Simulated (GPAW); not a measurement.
# TaS2 (P6_3/mmc) in GPAW: settings compared

Aim: see how the results for TaS2 move with the level of theory and the settings. Levels: PBE, revPBE. Tasks: equation of state, band structure.

All numbers are computed with GPAW 26.7.0; they aren't measurements. Logs are shortened: lines on timing, memory, paths and dates and some standing lists are left out, and cuts for length are marked. The log counts tension as positive stress, the text compression.

### 1 The crystal as given

Symmetry: P6_3/mmc, No. 194, hexagonal system. Conventional cell: a = 3.339 Å, b = 3.339 Å, c = 12.551 Å, α = 90.00°, β = 90.00°, γ = 120.00°. Ta (site symmetry -6m2) is surrounded by 6 S at 2.47 Å. S (site symmetry 3m) has 3 Ta at 2.47 Å as nearest neighbours.

The cell is a database's computed one.

### 2 Equation of state, PBE

Input file run.py:

```python
from ase import Atoms
from ase.eos import EquationOfState
from ase.io import Trajectory
from ase.units import GPa
from gpaw import GPAW, PW, setup_paths

setup_paths.insert(0, '.')

atoms = Atoms(['Ta', 'Ta', 'S', 'S', 'S', 'S'],
              cell=[[3.3385202152, 0.0, 0.0],
                    [-1.6692601076, 2.8912433174, 0.0],
                    [0.0, 0.0, 12.55107349]],
              scaled_positions=[[0.0, 0.0, 0.75],
                                [0.0, 0.0, 0.25],
                                [0.3333333333, 0.6666666667, 0.37346722],
                                [0.6666666667, 0.3333333333, 0.87346722],
                                [0.6666666667, 0.3333333333, 0.62653278],
                                [0.3333333333, 0.6666666667, 0.12653278]],
              pbc=True)

traj = Trajectory('eos.traj', 'w')
volumes, energies = [], []
for x in [0.94, 0.96, 0.98, 1.0, 1.02, 1.04, 1.06]:
    a = atoms.copy()
    a.set_cell(atoms.cell * x**(1 / 3), scale_atoms=True)
    calc = GPAW(mode=PW(600),
                xc='PBE',
                kpts={'size': (6, 6, 2), 'gamma': True},
                occupations={'name': 'fermi-dirac', 'width': 0.05},
                setups={'S': 'jth', 'Ta': 'jth'},
                nbands=-20,
                convergence={'density': 1e-05, 'energy': 1e-05},
                maxiter=150,
                txt=f'eos-{x:.2f}.txt')
    a.calc = calc
    energies.append(a.get_potential_energy(force_consistent=True))
    volumes.append(a.get_volume())
    p = -a.get_stress()[:3].mean() / GPa
    calc.write(f'eos-{x:.2f}.gpw')
    traj.write(a)
    print(f'{x:.2f} {volumes[-1]:10.4f} A^3 {energies[-1]:14.6f} eV {p:9.3f} GPa', flush=True)

v0, e0, B = EquationOfState(volumes, energies, eos='birchmurnaghan').fit()
print(f'V0 = {v0:.4f} A^3, E0 = {e0:.6f} eV, B0 = {B / GPa:.2f} GPa')
```

Potentials or basis: JTH PAW 2.0, PBE, pw.

The run is started by

```
> OMP_NUM_THREADS=1 python run.py
```

The log of the run:

```text
__  _  _
 | _ |_)|_||  |
 |__||  | ||/\| - 26.7.0

Input parameters:
  mode=PW(ecut=600.0),
  convergence={'density': 1e-05, 'energy': 1e-05},
  kpts=MonkhorstPack(size=(6, 6, 2), gamma=True),
  maxiter=150,
  nbands=-20,
  occupations=Occupations(name='fermi-dirac', width=0.05),
  setups={'S': 'jth', 'Ta': 'jth'},
  xc=XC(name='PBE')

Diagonalizing LCAO Hamiltonian
Converting LCAO to pw mode

            S

       Ta
            S

         S

       Ta
         S

Atoms  # Å, Bohr magnetons
|   | symbol |         x |        y |         z |    initial magnetic moments |
|---|--------|-----------|----------|-----------|-----------------------------|
| 0 |     Ta |  0.000000 | 0.000000 |  9.221143 | ( 0.0000,  0.0000,  0.0000) |
| 1 |     Ta |  0.000000 | 0.000000 |  3.073714 | ( 0.0000,  0.0000,  0.0000) |
| 2 |      S | -0.000000 | 1.888148 |  4.591726 | ( 0.0000,  0.0000,  0.0000) |
| 3 |      S |  1.635184 | 0.944074 | 10.739155 | ( 0.0000,  0.0000,  0.0000) |
| 4 |      S |  1.635184 | 0.944074 |  7.703131 | ( 0.0000,  0.0000,  0.0000) |
| 5 |      S | -0.000000 | 1.888148 |  1.555702 | ( 0.0000,  0.0000,  0.0000) |

Unit cell  # Å
| periodic |         x |        y |         z |   lengths |     angles |
|----------|-----------|----------|-----------|-----------|------------|
|      yes |  3.270368 | 0.000000 |  0.000000 |  3.270368 |  90.000000 |
|      yes | -1.635184 | 2.832222 |  0.000000 |  3.270368 |  90.000000 |
|      yes |  0.000000 | 0.000000 | 12.294857 | 12.294857 | 120.000000 |

Number of symmetries: 12
Symmetry operations  # r_c * U_cc + t_c -> r_c
|    | kind |            matrix            |
|----|------|------------------------------|
|  0 |  σ   |  1, 1, 0,  0,-1, 0,  0, 0, 1 |
|  1 |  S6  |  1, 1, 0, -1, 0, 0,  0, 0,-1 |
|  2 |  E   |  1, 0, 0,  0, 1, 0,  0, 0, 1 |
|  3 |  C2  |  1, 0, 0, -1,-1, 0,  0, 0,-1 |
|  4 |  C2  |  0, 1, 0,  1, 0, 0,  0, 0,-1 |
|  5 |  C3  |  0, 1, 0, -1,-1, 0,  0, 0, 1 |
|  6 |  S6  |  0,-1, 0,  1, 1, 0,  0, 0,-1 |
|  7 |  σ   |  0,-1, 0, -1, 0, 0,  0, 0, 1 |
|  8 |  σ   | -1, 0, 0,  1, 1, 0,  0, 0, 1 |
|  9 |  i   | -1, 0, 0,  0,-1, 0,  0, 0,-1 |
| 10 |  C3  | -1,-1, 0,  1, 0, 0,  0, 0, 1 |
| 11 |  C2  | -1,-1, 0,  0, 1, 0,  0, 0,-1 |

BZ-sampling:
  Number of BZ points: 72
  Number of IBZ points: 14

  Monkhorst-Pack size: [6, 6, 2]
  Monkhorst-Pack shift: [0.08333333333333333, 0.08333333333333333, 0.25]

K-points  # in reciprocal-cell coordinates
|     |                                coordinates |     weight |
|-----|--------------------------------------------|------------|
|   0 | (  0.00000000,   0.00000000,   0.00000000) | 0.01388889 |
|   1 | (  0.00000000,   0.00000000,   0.50000000) | 0.01388889 |
|   2 | (  0.16666667,   0.00000000,   0.00000000) | 0.08333333 |
|   3 | (  0.16666667,   0.00000000,   0.50000000) | 0.08333333 |
|   4 | (  0.33333333,  -0.16666667,   0.00000000) | 0.08333333 |
|   5 | (  0.33333333,  -0.16666667,   0.50000000) | 0.08333333 |
|   6 | (  0.33333333,   0.00000000,   0.00000000) | 0.08333333 |
|   7 | (  0.33333333,   0.00000000,   0.50000000) | 0.08333333 |
|   8 | (  0.33333333,   0.33333333,   0.00000000) | 0.02777778 |
|   9 | (  0.33333333,   0.33333333,   0.50000000) | 0.02777778 |
| ... |                                            |            |
|  13 | (  0.50000000,   0.50000000,   0.50000000) | 0.04166667 |

Plane wave coefficients: 3842
Cutoff: 600.0 eV

Spin-components: 1 (collinear spins)
Bands:           45
Projectors:      28
Spin-degeneracy: 2
Datatype:        complex128

Parallelization:
  kpt:    1
  domain: 1
  band:   1

Density:
  Valence electrons: 50.0
  Components: 1
  Grid points: [20 20 70]
  Charge: 0.0  # |e|

Potential:
  Grid points: [20 20 70]

species:
  Ta:
    name:    Tantalum
    Z:       73.0
    valence: 13
    core:    60
    charge:  0.0  # [|e|]
    compensation charges:
      type: sinc
      rc: 1.12  # [Å]
      lmax: 2
    cutoffs:
      filter: 1.28  # [Å]
      core: 3.50  # [Å]
    projectors
    | kind |    occ | energy [eV] | rcut [Å] |
    |------|--------|-------------|----------|
    |   5s |  2.000 |     -73.003 |    1.172 |
    |   6s |  2.000 |      -5.443 |    1.172 |
    |   5p |  6.000 |     -39.399 |    1.272 |
    |   6p |  0.000 |      -1.391 |    1.272 |
    |   5d |  3.000 |      -3.591 |    1.172 |
    |    d |        |       4.082 |    1.172 |

    Using partial waves for Ta as LCAO basis

  S:
    name:    Sulfur
    Z:       16.0
    valence: 6
    core:    10
    charge:  0.0  # [|e|]
    compensation charges:
      type: sinc
      rc: 0.74  # [Å]
      lmax: 2
    cutoffs:
      filter: 1.01  # [Å]
      core: 1.67  # [Å]
    projectors
    | kind |    occ | energy [eV] | rcut [Å] |
    |------|--------|-------------|----------|
    |   3s |  2.000 |     -17.256 |    1.007 |
    |    s |        |      54.423 |    1.007 |
    |   3p |  4.000 |      -7.009 |    1.007 |
    |    p |        |       6.803 |    1.007 |

    Using partial waves for S as LCAO basis

Reference energy: -892677.741887  # eV

eigensolver:
  PPCG
  Converge bands: occupied
  niter=2

density mixing:
  MSR1-Mixer
  Pratt-step length: 0.05
  Maximum mixing coefficient: 0.75
  Old densities: 10
  SVD Regularization: 0.005
  Good broyden scale: 1.0
  Trust region scale: 1.0
  Backstep threshold: 4.0
  History deletion threshold: 6.0
  Fourier metric: weight=20.0, sigma=0.015

occupation numbers:
  Fermi-Dirac:
    width: 0.0500  # eV

poisson solver:
  ecut: 4800.0  # eV

xc functional:
  name: PBE with 2 nearest neighbor stencil

convergence criteria:
- Maximum integral of absolute [dens]ity change: 1e-05 electrons / valence electron
- Maximum [total energy] change in last 3 cyles: 1e-05 eV / valence electron
- Maximum integral of absolute [eigenst]ate change: 4e-08 eV^2 / valence electron
maximum number of iterations: 150

SCF iterations
|iter     | |      energy | eigst |  dens |
|---------|-|-------------|-------|-------|
|iter:   1| |  -42.269864 | +0.42 |       |
|iter:   2| |  -42.474331 | -0.69 | -1.10 |
|iter:   3| |  -41.928810 | -1.10 | -1.16 |
|iter:   4| |  -41.691808 | -1.62 | -1.35 |
|iter:   5| |  -41.493086 | -2.00 | -1.60 |
|iter:   6| |  -41.502095 | -2.97 | -2.05 |
|iter:   7| |  -41.495721 | -3.53 | -2.35 |
|iter:   8| |  -41.492015 | -3.95 | -2.55 |
|iter:   9| |  -41.492042 | -5.16 | -3.27 |
|iter:  10| |  -41.492030c| -6.14 | -3.79 |
|iter:  11| |  -41.492030c| -7.40c| -4.60 |
|iter:  12| |  -41.492030c| -8.17c| -5.11c|

Converged in 12 steps
Energy contributions relative to reference atoms: (reference = -892677.741887)

Energy contributions:
  Kinetic:          75.025981
  Coulomb:         -74.261743
  Zero:              1.007513
  External:          0.000000
  Xc:              -43.237439
  Entropy:          -0.052684
  Spinorbit:         0.000000
  ----------------------------
  Free energy:     -41.518372
  Extrapolated:    -41.492030

dipole moment: (-22.535885, -39.033297, -0.072555)  # |e|*Ang

Fermi level: 6.062
Eigenvalues  # (at kpt = [0.000, 0.000, 0.000])
| band index |      eig [eV] | occ [0-2] |
|------------|---------------|-----------|
|          0 |       -61.718 |     2.000 |
|        ... |               |           |
|         16 |         3.433 |     2.000 |
|         17 |         3.433 |     2.000 |
|         18 |         3.599 |     2.000 |
|         19 |         4.668 |     2.000 |
|         20 |         4.668 |     2.000 |
|         21 |         4.689 |     2.000 |
[... 8 lines left out ...]
|         30 |         9.665 |     0.000 |
|         31 |         9.665 |     0.000 |
|        ... |               |           |
|         44 |        18.415 |     0.000 |

No gap
No difference between direct/indirect transitions

Stress tensor  # eV/Ang^3
|         x |         y |         z |
|-----------|-----------|-----------|
| -0.061616 |  0.000000 |  0.000000 |
| -0.000000 | -0.061616 | -0.000000 |
|  0.000000 | -0.000000 | -0.079543 |

# Writing to eos-0.94.gpw (mode='')
```

Run time: 2.8 min. Hardware: 1 thread of AMD EPYC 9R14 (Zen 4), shared host; peak memory 0.44 GiB.

Results:

```
Equilibrium volume                        : 20.52 Å³/atom (rough: see the caveat)
Bulk modulus at fixed shape and positions : 131 GPa (rough)
```

Energy against volume, from the lowest point:
| volume (Å³/atom) | energy (meV/atom) |
| --- | --- |
| 18.980 | 49.87 |
| 19.384 | 26.52 |
| 19.788 | 11.35 |
| 20.191 | 1.85 |
| 20.595 | 0.00 |
| 20.999 | 4.89 |
| 21.403 | 15.01 |

Caveat: the k mesh is coarse (spacing up to 0.36 Å⁻¹), so the values aren't converged; the fit is doubtful: noisy points or a state that changes with volume; the program truncates these outside data sets; the cell was scaled at fixed shape and fractional positions, which overstates the stiffness of a crystal with free parameters, most of all of layers and chains; this functional lacks dispersion, which binds the layers, so the pressure and a relaxed spacing across them are unreliable.

### 3 Band structure, revPBE, spin-orbit coupling, no magnetisation

Input file run.py:

```python
import numpy as np
from ase.dft.bandgap import bandgap
from ase.io import write
from ase.spacegroup import crystal
from ase.units import GPa
from gpaw import GPAW, PW
from gpaw.spinorbit import soc_eigenstates

# Ta 2b
# S 4f
atoms = crystal(['Ta', 'S'],
                basis=[[0.0, 0.0, 0.75],
                       [0.3333333333, 0.6666666667, 0.37346722]],
                spacegroup=194, setting=1,  # P6_3/mmc
                cellpar=[3.33852022, 3.33852022, 12.55107349, 90.0, 90.0, 120.0],
                primitive_cell=True)

calc = GPAW(mode=PW(600),
            xc='revPBE',
            kpts={'size': (6, 6, 2), 'gamma': True},
            occupations={'name': 'fermi-dirac', 'width': 0.05},
            nbands=45,
            convergence={'density': 1e-05, 'energy': 1e-05},
            maxiter=150,
            txt='gpaw.txt')
atoms.calc = calc
energy = atoms.get_potential_energy()
forces = atoms.get_forces()
stress = atoms.get_stress()
calc.write('gs.gpw')
write('result.traj', atoms)
print(f'Energy: {energy:.6f} eV')
print('Forces (eV/A):')
print(forces.round(4))
print('Stress (GPa):', (stress / GPa).round(3))
print('Fermi level:', round(calc.get_fermi_level(), 4), 'eV')
print(f'Gap: {bandgap(calc)[0]:.4f} eV, direct: {bandgap(calc, direct=True)[0]:.4f} eV')

path = atoms.cell.bandpath('GMKGALHA,LM,KH', npoints=80, eps=1e-4)
bs_calc = calc.fixed_density(kpts=path, symmetry='off', nbands=70,
                             convergence={'bands': 'CBM+6.0', 'eigenstates': 1e-6}, txt='bands.txt')
bs = bs_calc.band_structure()
bs.write('bs.json')
print(f'Gap on the path: {bandgap(bs_calc)[0]:.4f} eV')

soc = soc_eigenstates(bs_calc, theta=54.7, phi=45)
np.savetxt('soc_bands.dat', soc.eigenvalues(), fmt='%.4f')
mesh = soc_eigenstates('gs.gpw', theta=54.7, phi=45)
np.savetxt('soc_mesh.dat', mesh.eigenvalues(), fmt='%.4f')
print('Fermi level with spin-orbit coupling:', round(mesh.fermi_level, 4), 'eV')
```

Potentials or basis: the program's PAW data sets (release 1.2.1) made for this functional, pw.

The run is started by

```
> OMP_NUM_THREADS=1 python run.py
```

It took 2 min on 1 thread of AMD EPYC 9R14 (Zen 4), shared host; peak memory 0.81 GiB.

Results (log left out):

| Item | Value |
| --- | --- |
| Free energy | -40.4135 eV |
| Pressure | 3.7 GPa |
| Largest force | 0.388 eV/Å |
| Band gap along the path | none (metal or under the smearing width) |

Forces in eV/Å, atoms in the order of the input:
```
Ta   0.000  0.000  0.000
Ta   0.000  0.000  0.000
S    0.000  0.000  0.388
S    0.000  0.000  0.388
S    0.000  0.000 -0.388
S    0.000  0.000 -0.388
```

Stress tensor (GPa, compression positive):
```
2.83 0.00 0.00
0.00 2.83 0.00
0.00 0.00 5.56
```

Levels at the corners of the path, in eV from the Fermi level:
```csv
point,band 45,band 46,band 47,band 48,band 49,band 50,band 51,band 52
Γ,-1.29,-1.29,-0.46,-0.46,0.75,0.75,1.60,1.60
M,-1.32,-1.32,-1.01,-1.01,-0.34,-0.34,-0.10,-0.10
K,-1.82,-1.82,-1.76,-1.76,0.49,0.49,0.85,0.85
Γ,-1.29,-1.29,-0.46,-0.46,0.75,0.75,1.60,1.60
A,-1.30,-1.30,-1.30,-1.30,1.32,1.32,1.32,1.32
L,-1.30,-1.30,-1.30,-1.30,-0.18,-0.17,-0.17,-0.17
H,-1.80,-1.80,-1.74,-1.74,0.50,0.50,0.86,0.86
A,-1.30,-1.30,-1.30,-1.30,1.32,1.32,1.32,1.32
L,-1.30,-1.30,-1.30,-1.30,-0.18,-0.17,-0.17,-0.17
M,-1.32,-1.32,-1.01,-1.01,-0.34,-0.34,-0.10,-0.10
K,-1.82,-1.82,-1.76,-1.76,0.49,0.49,0.85,0.85
H,-1.80,-1.80,-1.74,-1.74,0.50,0.50,0.86,0.86
```

Caveat: the k mesh is coarse (spacing up to 0.36 Å⁻¹), so the values aren't converged; spin-orbit coupling was added after a scalar SCF, so levels and gaps hold it while energy, forces, pressure and moments don't; this program's spin-orbit splittings come out too wide for heavy elements; this functional lacks dispersion, which binds the layers, so the pressure and a relaxed spacing across them are unreliable.
